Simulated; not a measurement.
# WSeS: settings compared, part 2 of 2

The steps go on from the part before.

**4. Relaxation of cell and atoms, revPBE**

File input.yaml:

```yaml
crystal:
  lattice:
    - [3.2478306547, 0.0, 0.0]
    - [-1.6239153274, 2.8127038542, 0.0]
    - [0.0, 0.0, 22.77338267]
  atoms:
    - { symbol: W, position: [0.3333333333, 0.6666666667, 0.4513228] }
    - { symbol: W, position: [0.0, 0.0, 0.15054715] }
    - { symbol: Se, position: [0.0, 0.0, 0.37720394] }
    - { symbol: Se, position: [0.0, 0.0, 0.52538137] }
    - { symbol: S, position: [0.3333333333, 0.6666666667, 0.21810246] }
    - { symbol: S, position: [0.3333333333, 0.6666666667, 0.08304627] }
hamiltonian:
  xc: revpbe
  pseudopotentials: { kind: paw }
kpoints:
  mp_grid: { grid: [7, 7, 2] }
scf:
  occupations: { method: fermi_dirac, width: 0.05 }
output:
  forces: true
  stress: true
  eigenvalues: true
  write_density: true
  write_potential: true
  elf: true
  volumetric_format: npy
relax:
  f_tol: 0.01
  max_steps: 40
  cell: { stress_tol: 0.05 }
```

Started as:

```sh
$ dft run input.yaml --threads 2 --pin off --max-ram 5632MiB --backend cpu --events-out ev --progress --plain --runs-dir out
```

It took 1.7 min on 2 threads of Arm Neoverse V1, shared host; peak memory 0.6 GiB.

It converged, with:

```yaml
Free_energy: -33547.7245 eV
Relaxed_volume: 37.21 Å³/atom
Relaxed_cell: a = 3.269 Å, b = 3.269 Å, c = 24.120 Å, α = 90.00°, β = 90.00°, γ = 120.00°
Space_group_after_relaxing_to_0.05_Å: P3m1 (No. 156)
Energy_gained_by_relaxing: 13.0 meV/atom
Ionic_steps: 10
Band_gap_on_the_k_mesh: 1.30 eV, direct
```

Step by step:
| step | energy change (eV) | largest force (eV/Å) | volume (Å³) |
| --- | --- | --- | --- |
| 1 | 0.0000 | 0.4693 | 208.04 |
| 2 | -0.0414 | 0.3610 | 216.76 |
| 3 | -0.0645 | 0.0923 | 215.45 |
| 4 | -0.0705 | 0.1270 | 217.45 |
| 5 | -0.0742 | 0.0485 | 218.51 |
| 6 | -0.0759 | 0.0050 | 220.38 |
| 7 | -0.0763 | 0.0035 | 221.75 |
| 8 | -0.0764 | 0.0011 | 222.69 |
| 9 | -0.0764 | 0.0008 | 223.28 |
| 10 | -0.0781 | 0.0005 | 223.28 |

Final structure:
```yaml
crystal:
  lattice:
    - [3.26945, 0.00000, 0.00000]
    - [-1.63472, 2.83142, 0.00000]
    - [0.00000, 0.00000, 24.11974]
  atoms:
    - { symbol: W, position: [0.33333, 0.66667, 0.49088] }
    - { symbol: W, position: [0.00000, 0.00000, 0.11099] }
    - { symbol: Se, position: [0.00000, 0.00000, 0.42018] }
    - { symbol: Se, position: [0.00000, 0.00000, 0.56157] }
    - { symbol: S, position: [0.33333, 0.66667, 0.17527] }
    - { symbol: S, position: [0.33333, 0.66667, 0.04672] }
```

Levels at points of the mesh, in eV from the valence-band top:
```csv
k point,band 33,band 34,band 35,band 36,band 37,band 38,band 39,band 40
"(0.00, 0.00, 0.00)",-0.85,-0.85,-0.35,-0.29,2.12,2.12,2.33,2.33
"(0.00, 0.00, -0.50)",-0.85,-0.85,-0.35,-0.29,2.12,2.12,2.33,2.33
```

Caveat: odd divisions of the mesh miss points on the zone boundary, where band edges often lie, so the gap on the mesh can be too wide; the plane-wave basis is chosen anew once the cell has moved, so the energies of steps on either side of that aren't comparable; spin-orbit coupling is left out, which moves the levels of the heavy elements; the PAW data sets come from PBE, with cores solved anew for the run's functional, which leaves a small shift of forces and pressure. A hybrid or GW would open this gap; revPBE tends to underestimate it.

**5. Relaxation of cell and atoms, r2SCAN**

Changes to input.yaml since step 4:

```diff
@@ -13,3 +13,3 @@
 hamiltonian:
-  xc: revpbe
+  xc: r2scan
   pseudopotentials: { kind: paw }
```

Potentials or basis: built-in PAW.

Started as:

```sh
$ dft run input.yaml --threads 2 --pin off --max-ram 5632MiB --backend cpu --events-out ev --progress --plain --runs-dir out
```

What it wrote:

```text
Warning: RAYON_NUM_THREADS=2 ignored (pool sized by the plan → 2); use --threads N
Engine: dft, aarch64-unknown-linux-gnu
Pseudopotentials: kind: paw
Pseudopotential: W, paw, valence charge 14, recommended cutoff 500 eV (meta_gga), W.paw
Pseudopotential: Se, paw, valence charge 16, recommended cutoff 500 eV (meta_gga), Se.paw
Pseudopotential: S, paw, valence charge 6, recommended cutoff 500 eV (meta_gga), S.paw
Functional definition: r2SCAN
  parameter k0 = 0.174
  parameter k1 = 0.065
  parameter a1 = 4.9479
[... 145 lines left out ...]
  k-point 1: bands = ["-72.3951", "-71.5505", "-44.1062", "-44.1062", "-44.1053", "-44.1053", "-44.0753", "-44.0753", "-44.0729", "-44.0729", "-44.0621", "-44.0586", "-35.9821", "-35.8951", "-35.8951", "-35.2246", "-35.0464", "-35.0464", "-11.7526", "-11.3042", "-10.0282", "-9.9238", "-2.8882", "-2.3074", "0.3776", "0.3776", "1.2813", "1.6394", "1.6394", "1.9014", "1.9014", "2.1140", "3.1157", "3.1157", "3.6309", "4.1025", "6.5003", "6.5003", "6.7260", "6.7260", "7.5733", "7.5733", "7.6983", "7.6983"]
  k-point 2: bands = ["-72.3924", "-71.5478", "-44.1061", "-44.1055", "-44.1051", "-44.1042", "-44.0757", "-44.0755", "-44.0735", "-44.0731", "-44.0616", "-44.0581", "-35.9719", "-35.9509", "-35.9081", "-35.2129", "-35.1018", "-35.0592", "-11.4372", "-10.9706", "-9.8990", "-9.7771", "-2.5220", "-1.8983", "-0.3489", "0.4744", "0.6795", "1.0241", "1.1963", "1.2371", "2.1896", "2.2145", "2.6102", "2.9797", "3.4734", "3.7692", "6.2851", "6.4337", "6.4616", "6.8155", "7.0556", "7.2234", "7.3245", "8.0573"]
  k-point 15: bands = ["-72.3797", "-71.5350", "-44.1046", "-44.1031", "-44.1016", "-44.1012", "-44.0777", "-44.0768", "-44.0747", "-44.0742", "-44.0592", "-44.0554", "-36.1311", "-36.0507", "-35.9228", "-35.2804", "-35.2005", "-35.1569", "-9.5669", "-9.2508", "-8.8333", "-8.7223", "-2.1575", "-2.1056", "-1.5441", "-1.3056", "-0.7349", "-0.3276", "-0.0105", "0.1377", "0.4592", "0.6427", "1.4226", "1.8470", "3.2346", "4.0432", "5.5848", "6.4735", "7.1214", "7.3369", "7.5153", "7.8524", "8.9625", "9.5872"]
--- Relaxed structure (5 steps of the walk, 4 accepted, 1 SCFs on fresh bases) ---
  F+E_penalty+E_count = -33566.91969615 eV   max|allowed force component| = 1.087e-3 eV/Å   (the final SCF, on the basis selected at the relaxed cell)
  cell:  # Å, volume = 207.0163 Å³
    - [3.2452696202204376, 2.884465394912149e-11, 9.148944209144494e-34]
    - [-1.6226348101351993, 2.8104859332263543, 5.177180945005313e-34]
    - [6.415125345161027e-33, 7.895538886352033e-33, 22.69719848501238]
  atoms:
    - { symbol: W, position: [0.3333333333333333, 0.6666666666666666, 0.4482781463774552] }
    - { symbol: W, position: [-3.600846407473571e-33, -3.700743415524894e-17, 0.15359187167747654] }
    - { symbol: Se, position: [4.898488795242503e-33, -3.7007434155248937e-17, 0.3739515777321826] }
    - { symbol: Se, position: [4.3959802726476784e-33, -3.7007434155248937e-17, 0.5225603422872831] }
    - { symbol: S, position: [0.3333333333333333, 0.6666666666666666, 0.22138698764621617] }
    - { symbol: S, position: [0.3333333333333333, 0.6666666666666666, 0.08583506427938666] }
```

rho_z.tsv:

```text
# z_ang	rho[e/angstrom^3]
# format = dft-planar-average/11
# lattice	3.245269620	0.000000000	0.000000000
# lattice	-1.622634810	2.810485933	0.000000000
# lattice	0.000000000	0.000000000	22.697198485
# sites	6
# site	74	-0.000000000	1.873657289	10.174658065
# site	74	0.000000000	-0.000000000	3.486105197
# site	34	0.000000000	-0.000000000	8.487653184
# site	34	0.000000000	-0.000000000	11.860655809
# site	16	-0.000000000	1.873657289	5.024864401
# site	16	-0.000000000	1.873657289	1.948215491
0.000000	5.633014e-3
0.126096	8.526635e-3
0.252191	1.288230e-2
0.378287	1.942792e-2
0.504382	2.920931e-2
0.630478	4.368712e-2
[... 172 lines left out ...]
22.445007	2.464199e-3
22.571103	3.728882e-3
```

Wall time 2 min (2 threads of Arm Neoverse V1, shared host); peak memory 0.98 GiB.

What came out:

- Free energy: -33566.9197 eV
- Relaxed volume: 34.50 Å³/atom
- Relaxed cell: a = 3.245 Å, b = 3.245 Å, c = 22.697 Å, α = 90.00°, β = 90.00°, γ = 120.00°
- Space group after relaxing (to 0.05 Å): P3m1 (No. 156)
- Energy gained by relaxing: 0.3 meV/atom
- Ionic steps: 5
- Band gap on the k mesh: 1.48 eV, indirect (least direct gap 1.54 eV)

The path:
| step | energy change (eV) | largest force (eV/Å) | volume (Å³) |
| --- | --- | --- | --- |
| 1 | 0.0000 | 0.0290 | 208.04 |
| 2 | -0.0015 | 0.0415 | 206.25 |
| 3 | -0.0019 | 0.0186 | 207.03 |
| 4 | -0.0020 | 0.0011 | 207.02 |
| 5 | -0.0019 | 0.0011 | 207.02 |

Final structure:
```
CELL_PARAMETERS angstrom
3.24527 0.00000 0.00000
-1.62263 2.81049 0.00000
0.00000 0.00000 22.69720
ATOMIC_POSITIONS crystal
W 0.33333 0.66667 0.44828
W 0.00000 0.00000 0.15359
Se 0.00000 0.00000 0.37395
Se 0.00000 0.00000 0.52256
S 0.33333 0.66667 0.22139
S 0.33333 0.66667 0.08584
```

Caveat: odd divisions of the mesh miss points on the zone boundary, where band edges often lie, so the gap on the mesh can be too wide; the plane-wave basis is chosen anew once the cell has moved, so the energies of steps on either side of that aren't comparable; spin-orbit coupling is left out, which moves the levels of the heavy elements; the PAW data sets come from PBE, with cores solved anew for the run's functional, which leaves a small shift of forces and pressure. r2SCAN opens gaps a little over a GGA but as a rule still falls short of measured ones.

**6. Overview**

| level | cutoff (eV) | gap on the mesh (eV) | relaxed volume (Å³/atom) |
| --- | --- | --- | --- |
| BLYP | 420 | 1.09 | 38.56 |
| RPBE | 420 | 1.27 | 36.86 |
| revPBE | 420 | 1.30 | 37.21 |
| r2SCAN | 500 | 1.48 | 34.50 |

Alike in all rows: task relaxation of cell and atoms; potentials or basis built-in PAW; no spin polarisation; cell relaxed; k mesh 7 × 7 × 2; smearing fermi-dirac 0.05 eV.

Caveats: odd divisions of the mesh miss points on the zone boundary, where band edges often lie, so the gap on the mesh can be too wide; the plane-wave basis is chosen anew once the cell has moved, so the energies of steps on either side of that aren't comparable; spin-orbit coupling is left out, which moves the levels of the heavy elements; the PAW data sets come from PBE, with cores solved anew for the run's functional, which leaves a small shift of forces and pressure.

Total energies depend on the potentials used, so only differences within one code and one set of settings carry meaning.
